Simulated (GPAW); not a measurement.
# BaBrF (P4/nmm) in GPAW: further runs

The runs below take BaBrF through equation of state, band structure, with PBE, r2SCAN.

All numbers are computed with GPAW 26.7.0; they aren't measurements. Logs are shortened: lines on timing, memory, paths and dates and some standing lists are left out, and cuts for length are marked. The log counts tension as positive stress, the text compression.

### Step 1. The crystal as given

The structure is tetragonal, space group P4/nmm (No. 129). The conventional cell has a = 4.508 Å, b = 4.508 Å, c = 7.441 Å, α = 90.00°, β = 90.00°, γ = 90.00°. Ba (site symmetry 4mm) is surrounded by 4 F at 2.67 Å. Br (site symmetry 4mm) is surrounded by 5 Ba at 3.40 to 3.41 Å and 4 F at 3.45 Å and 4 Br at 3.89 Å. F (site symmetry -4m2) has 4 Ba at 2.67 Å as nearest neighbours.

### Step 2. Equation of state, PBE

Input file run.py:

```python
from ase import Atoms
from ase.eos import EquationOfState
from ase.io import Trajectory
from ase.units import GPa
from gpaw import GPAW, PW

atoms = Atoms(['Ba', 'Ba', 'Br', 'Br', 'F', 'F'],
              cell=[[4.508, 0.0, 0.0],
                    [0.0, 4.508, 0.0],
                    [0.0, 0.0, 7.441]],
              scaled_positions=[[0.0, 0.5, 0.8089],
                                [0.5, 0.0, 0.1911],
                                [0.0, 0.5, 0.3503],
                                [0.5, 0.0, 0.6497],
                                [0.5, 0.5, 0.0],
                                [0.0, 0.0, 0.0]],
              pbc=True)

traj = Trajectory('eos.traj', 'w')
volumes, energies = [], []
for x in [0.94, 0.96, 0.98, 1.0, 1.02, 1.04, 1.06]:
    a = atoms.copy()
    a.set_cell(atoms.cell * x**(1 / 3), scale_atoms=True)
    calc = GPAW(mode=PW(800),
                xc='PBE',
                kpts={'size': (4, 4, 3), 'gamma': True},
                occupations={'name': 'fermi-dirac', 'width': 0.05},
                nbands=40,
                convergence={'density': 1e-05, 'energy': 1e-05},
                maxiter=150,
                txt=f'eos-{x:.2f}.txt')
    a.calc = calc
    energies.append(a.get_potential_energy(force_consistent=True))
    volumes.append(a.get_volume())
    p = -a.get_stress()[:3].mean() / GPa
    calc.write(f'eos-{x:.2f}.gpw')
    traj.write(a)
    print(f'{x:.2f} {volumes[-1]:10.4f} A^3 {energies[-1]:14.6f} eV {p:9.3f} GPa', flush=True)

v0, e0, B = EquationOfState(volumes, energies, eos='birchmurnaghan').fit()
print(f'V0 = {v0:.4f} A^3, E0 = {e0:.6f} eV, B0 = {B / GPa:.2f} GPa')
```

Potentials or basis: GPAW PAW data sets (gpaw-data 1.2.1), pw.

Command:

```sh
OMP_NUM_THREADS=1 python run.py
```

Log:

```text
__  _  _
 | _ |_)|_||  |
 |__||  | ||/\| - 26.7.0

Input parameters:
  mode=PW(ecut=800.0),
  convergence={'density': 1e-05, 'energy': 1e-05},
  kpts=MonkhorstPack(size=(4, 4, 3), gamma=True),
  maxiter=150,
  nbands=40,
  occupations=Occupations(name='fermi-dirac', width=0.05),
  xc=XC(name='PBE')

Diagonalizing LCAO Hamiltonian
Converting LCAO to pw mode
    .----------.
   /|          |
  / |          |
 *Ba|          |
 |  |          |
 |  |          |
 |  | Br       |
 |Br|          |
 |  |          |
 |  .----------.
 | /  Ba      /
 |/     F    /
 F----------*

Atoms  # Å, Bohr magnetons
|   | symbol |        x |        y |        z |    initial magnetic moments |
|---|--------|----------|----------|----------|-----------------------------|
| 0 |     Ba | 0.000000 | 2.223537 | 5.937677 | ( 0.0000,  0.0000,  0.0000) |
| 1 |     Ba | 2.223537 | 0.000000 | 1.402757 | ( 0.0000,  0.0000,  0.0000) |
| 2 |     Br | 0.000000 | 2.223537 | 2.571354 | ( 0.0000,  0.0000,  0.0000) |
| 3 |     Br | 2.223537 | 0.000000 | 4.769080 | ( 0.0000,  0.0000,  0.0000) |
| 4 |      F | 2.223537 | 2.223537 | 0.000000 | ( 0.0000,  0.0000,  0.0000) |
| 5 |      F | 0.000000 | 0.000000 | 0.000000 | ( 0.0000,  0.0000,  0.0000) |

Unit cell  # Å
| periodic |        x |        y |        z |  lengths |    angles |
|----------|----------|----------|----------|----------|-----------|
|      yes | 4.447074 | 0.000000 | 0.000000 | 4.447074 | 90.000000 |
|      yes | 0.000000 | 4.447074 | 0.000000 | 4.447074 | 90.000000 |
|      yes | 0.000000 | 0.000000 | 7.340434 | 7.340434 | 90.000000 |

Number of symmetries: 8
Symmetry operations  # r_c * U_cc + t_c -> r_c
|   | kind |            matrix            |
|---|------|------------------------------|
| 0 |  E   |  1, 0, 0,  0, 1, 0,  0, 0, 1 |
| 1 |  σ   |  1, 0, 0,  0,-1, 0,  0, 0, 1 |
| 2 |  C2  |  0, 1, 0,  1, 0, 0,  0, 0,-1 |
| 3 |  S4  |  0, 1, 0, -1, 0, 0,  0, 0,-1 |
| 4 |  S4  |  0,-1, 0,  1, 0, 0,  0, 0,-1 |
| 5 |  C2  |  0,-1, 0, -1, 0, 0,  0, 0,-1 |
| 6 |  σ   | -1, 0, 0,  0, 1, 0,  0, 0, 1 |
| 7 |  C2  | -1, 0, 0,  0,-1, 0,  0, 0, 1 |

BZ-sampling:
  Number of BZ points: 48
  Number of IBZ points: 12

  Monkhorst-Pack size: [4, 4, 3]
  Monkhorst-Pack shift: [0.125, 0.125, 0.0]

K-points  # in reciprocal-cell coordinates
|     |                                coordinates |     weight |
|-----|--------------------------------------------|------------|
|   0 | (  0.00000000,   0.00000000,   0.00000000) | 0.02083333 |
|   1 | (  0.00000000,   0.00000000,   0.33333333) | 0.04166667 |
|   2 | (  0.25000000,   0.00000000,   0.00000000) | 0.08333333 |
|   3 | (  0.25000000,   0.00000000,   0.33333333) | 0.16666667 |
|   4 | (  0.25000000,   0.25000000,   0.00000000) | 0.08333333 |
|   5 | (  0.25000000,   0.25000000,   0.33333333) | 0.16666667 |
|   6 | (  0.50000000,   0.00000000,   0.00000000) | 0.04166667 |
|   7 | (  0.50000000,   0.00000000,   0.33333333) | 0.08333333 |
|   8 | (  0.50000000,   0.25000000,   0.00000000) | 0.08333333 |
|   9 | (  0.50000000,   0.25000000,   0.33333333) | 0.16666667 |
| ... |                                            |            |
|  11 | (  0.50000000,   0.50000000,   0.33333333) | 0.04166667 |

Plane wave coefficients: 7496
Cutoff: 800.0 eV

Spin-components: 1 (collinear spins)
Bands:           40
Projectors:      32
Spin-degeneracy: 2
Datatype:        complex128

Parallelization:
  kpt:    1
  domain: 1
  band:   1

Density:
  Valence electrons: 48.0
  Components: 1
  Grid points: [30 30 48]
  Charge: 0.0  # |e|

Potential:
  Grid points: [30 30 48]

species:
  Ba:
    name:    Barium
    Z:       56.0
    valence: 10
    core:    46
    charge:  0.0  # [|e|]
    compensation charges:
      type: gauss
      rc: 0.37  # [Å]
      lmax: 2
    cutoffs:
      filter: 2.06  # [Å]
      core: 2.33  # [Å]
    projectors
    | kind |    occ | energy [eV] | rcut [Å] |
    |------|--------|-------------|----------|
    |   5s |  2.000 |     -33.644 |    1.164 |
    |   6s |  2.000 |      -3.229 |    1.164 |
    |   5p |  6.000 |     -18.744 |    1.164 |
    |    p |        |       0.000 |    1.164 |
    |    d |        |       0.000 |    1.164 |
    |    d |        |      27.211 |    1.164 |

    Using partial waves for Ba as LCAO basis

  Br:
    name:    Bromine
    Z:       35.0
    valence: 7
    core:    28
    charge:  0.0  # [|e|]
    compensation charges:
      type: gauss
      rc: 0.35  # [Å]
      lmax: 2
    cutoffs:
      filter: 1.98  # [Å]
      core: 2.38  # [Å]
    projectors
    | kind |    occ | energy [eV] | rcut [Å] |
    |------|--------|-------------|----------|
    |   4s |  2.000 |     -20.121 |    1.111 |
    |   4p |  5.000 |      -7.861 |    1.111 |
    |    s |        |       7.091 |    1.111 |
    |    p |        |      19.351 |    1.111 |
    |    d |        |       0.000 |    1.111 |

    Using partial waves for Br as LCAO basis

  F:
    name:    Fluorine
    Z:       9.0
    valence: 7
    core:    2
    charge:  0.0  # [|e|]
    compensation charges:
      type: gauss
      rc: 0.20  # [Å]
      lmax: 2
    cutoffs:
      filter: 1.14  # [Å]
      core: 0.74  # [Å]
    projectors
    | kind |    occ | energy [eV] | rcut [Å] |
    |------|--------|-------------|----------|
    |   2s |  2.000 |     -29.898 |    0.635 |
    |   2p |  5.000 |     -11.110 |    0.635 |
    |    s |        |      -2.687 |    0.635 |
    |    p |        |      16.102 |    0.635 |
    |    d |        |       0.000 |    0.635 |

    Using partial waves for F as LCAO basis

Reference energy: -589788.342051  # eV

eigensolver:
  PPCG
  Converge bands: occupied
  niter=2

density mixing:
  MSR1-Mixer
  Pratt-step length: 0.05
  Maximum mixing coefficient: 0.75
  Old densities: 10
  SVD Regularization: 0.005
  Good broyden scale: 1.0
  Trust region scale: 1.0
  Backstep threshold: 4.0
  History deletion threshold: 6.0
  Fourier metric: weight=20.0, sigma=0.015

occupation numbers:
  Fermi-Dirac:
    width: 0.0500  # eV

poisson solver:
  ecut: 6400.0  # eV

xc functional:
  name: PBE with 2 nearest neighbor stencil

convergence criteria:
- Maximum integral of absolute [dens]ity change: 1e-05 electrons / valence electron
- Maximum [total energy] change in last 3 cyles: 1e-05 eV / valence electron
- Maximum integral of absolute [eigenst]ate change: 4e-08 eV^2 / valence electron
maximum number of iterations: 150

SCF iterations
|iter     | |      energy | eigst |  dens |
|---------|-|-------------|-------|-------|
|iter:   1| |  -29.719423 | +0.32 |       |
|iter:   2| |  -29.708300 | -1.52 | -1.23 |
|iter:   3| |  -29.008937 | -1.02 | -1.29 |
|iter:   4| |  -28.996058 | -2.77 | -1.56 |
|iter:   5| |  -29.014652 | -3.59 | -1.82 |
|iter:   6| |  -29.018272 | -4.47 | -2.33 |
|iter:   7| |  -29.018476 | -5.69 | -2.97 |
|iter:   8| |  -29.018493c| -6.09 | -3.50 |
|iter:   9| |  -29.018494c| -6.95 | -4.14 |
|iter:  10| |  -29.018494c| -8.26c| -4.43 |
|iter:  11| |  -29.018494c| -8.36c| -5.04c|

Converged in 11 steps
Energy contributions relative to reference atoms: (reference = -589788.342051)

Energy contributions:
  Kinetic:          46.857417
  Coulomb:         -42.868035
  Zero:              0.059415
  External:          0.000000
  Xc:              -33.067291
  Entropy:           0.000000
  Spinorbit:         0.000000
  ----------------------------
  Free energy:     -29.018494
  Extrapolated:    -29.018494

dipole moment: (-57.851167, -57.851167, -43.828555)  # |e|*Ang

Fermi level: 6.854
Eigenvalues  # (at kpt = [0.000, 0.000, 0.000])
| band index |      eig [eV] | occ [0-2] |
|------------|---------------|-----------|
|          0 |       -21.093 |     2.000 |
|        ... |               |           |
|         16 |         1.531 |     2.000 |
|         17 |         1.531 |     2.000 |
|         18 |         2.636 |     2.000 |
|         19 |         3.104 |     2.000 |
|         20 |         3.104 |     2.000 |
|         21 |         3.913 |     2.000 |
[... 8 lines left out ...]
|         30 |        11.518 |     0.000 |
|         31 |        12.271 |     0.000 |
|        ... |               |           |
|         39 |        16.078 |     0.000 |

Gap: 4.846 eV
Transition (v -> c):
  (s=0, k=0, n=23, [0.00, 0.00, 0.00]) -> (s=0, k=0, n=24, [0.00, 0.00, 0.00])
No difference between direct/indirect transitions

Stress tensor  # eV/Ang^3
|         x |         y |         z |
|-----------|-----------|-----------|
| -0.024015 |  0.000000 |  0.000000 |
|  0.000000 | -0.024015 |  0.000000 |
|  0.000000 |  0.000000 | -0.022344 |

# Writing to eos-0.96.gpw (mode='')
```

Run time: 14 min. Hardware: 1 thread of Intel Xeon at 2.50GHz (Skylake/Cascade Lake), shared host; peak memory 0.52 GiB.

Results:

```
Equilibrium volume                        : 26.39 Å³/atom
Bulk modulus at fixed shape and positions : 39 GPa
Pressure derivative of the bulk modulus   : 5.0 (rough: it moves with the points fitted)
```

Energy against volume, from the lowest point:
```
volume (Å³/atom)  energy (meV/atom)
          23.691              41.53
          24.195              26.32
          24.699              14.89
          25.203               6.99
          25.707               2.09
          26.211               0.00
          26.715               0.28
```

Caveat: the cell was scaled at fixed shape and fractional positions, which overstates the stiffness of a crystal with free parameters, most of all of layers and chains. The run has no spin-orbit coupling, so splittings on Ba are missing.

### Step 3. Band structure, r2SCAN

Input file run.py:

```python
from ase import Atoms
from ase.dft.bandgap import bandgap
from ase.io import write
from ase.units import GPa
from gpaw import GPAW, PW

atoms = Atoms(['Ba', 'Ba', 'Br', 'Br', 'F', 'F'],
              cell=[[4.508, 0.0, 0.0],
                    [0.0, 4.508, 0.0],
                    [0.0, 0.0, 7.441]],
              scaled_positions=[[0.0, 0.5, 0.8089],
                                [0.5, 0.0, 0.1911],
                                [0.0, 0.5, 0.3503],
                                [0.5, 0.0, 0.6497],
                                [0.5, 0.5, 0.0],
                                [0.0, 0.0, 0.0]],
              pbc=True)

calc = GPAW(mode=PW(800),
            xc='MGGA_X_R2SCAN+MGGA_C_R2SCAN',
            kpts={'size': (4, 4, 3), 'gamma': True},
            occupations={'name': 'fermi-dirac', 'width': 0.05},
            nbands=40,
            convergence={'density': 1e-05, 'energy': 1e-05},
            maxiter=150,
            txt='gpaw.txt')
atoms.calc = calc
energy = atoms.get_potential_energy()
forces = atoms.get_forces()
stress = atoms.get_stress()
calc.write('gs.gpw')
write('result.traj', atoms)
print(f'Energy: {energy:.6f} eV')
print('Forces (eV/A):')
print(forces.round(4))
print('Stress (GPa):', (stress / GPa).round(3))
print('Fermi level:', round(calc.get_fermi_level(), 4), 'eV')
print(f'Gap: {bandgap(calc)[0]:.4f} eV, direct: {bandgap(calc, direct=True)[0]:.4f} eV')

path = atoms.cell.bandpath('GXMGZRAZ,XR,MA', npoints=60, eps=1e-4)
bs_calc = calc.fixed_density(kpts=path, symmetry='off', nbands=67,
                             convergence={'bands': 'CBM+6.0', 'eigenstates': 1e-6}, txt='bands.txt')
bs = bs_calc.band_structure()
bs.write('bs.json')
print(f'Gap on the path: {bandgap(bs_calc)[0]:.4f} eV')
```

Potentials or basis: GPAW PAW data sets (gpaw-data 1.2.1), pw.

Command:

```sh
OMP_NUM_THREADS=1 python run.py
```

Run time: 35 min. Hardware: 1 thread of Arm Neoverse N1, shared host; peak memory 1.2 GiB.

The run converged. Its results:

| Property | Result |
| --- | --- |
| Free energy | -83.6015 eV |
| Pressure | 0.5 GPa |
| Largest force | 0.061 eV/Å |
| Band gap on the k mesh | 5.40 eV, direct |
| Band gap along the path | 5.40 eV, direct |

Forces in eV/Å, atoms in the order of the input:
```
Ba   0.000  0.000 -0.061
Ba   0.000  0.000  0.061
Br   0.000  0.000 -0.010
Br   0.000  0.000  0.010
F    0.000  0.000  0.000
F    0.000  0.000  0.000
```

Stress tensor (GPa, compression positive):
```
0.52 0.00 0.00
0.00 0.52 0.00
0.00 0.00 0.40
```

Levels at the corners of the path, in eV from the valence-band top:
```
point  band 21  band 22  band 23  band 24  band 25  band 26  band 27  band 28
    Γ    -0.80    -0.04     0.00     0.00     5.40     6.24     6.70     7.07
    X    -0.67    -0.67    -0.32    -0.32     6.52     6.52     6.99     6.99
    M    -0.66    -0.66    -0.31    -0.31     6.93     6.93     7.47     7.47
    Γ    -0.80    -0.04     0.00     0.00     5.40     6.24     6.70     7.07
    Z    -0.71    -0.52    -0.06    -0.06     6.04     6.16     7.15     7.25
    R    -0.64    -0.64    -0.29    -0.29     6.75     6.75     7.78     7.78
    A    -0.61    -0.61    -0.31    -0.31     7.56     7.56     7.85     7.85
    Z    -0.71    -0.52    -0.06    -0.06     6.04     6.16     7.15     7.25
    X    -0.67    -0.67    -0.32    -0.32     6.52     6.52     6.99     6.99
    R    -0.64    -0.64    -0.29    -0.29     6.75     6.75     7.78     7.78
    M    -0.66    -0.66    -0.31    -0.31     6.93     6.93     7.47     7.47
    A    -0.61    -0.61    -0.31    -0.31     7.56     7.56     7.85     7.85
```

Caveat: the PAW data sets were made with another functional, which shifts forces and pressure a little; spin-orbit coupling is left out, which moves the levels of the heavy elements. r2SCAN opens gaps a little over a GGA but as a rule still falls short of measured ones.
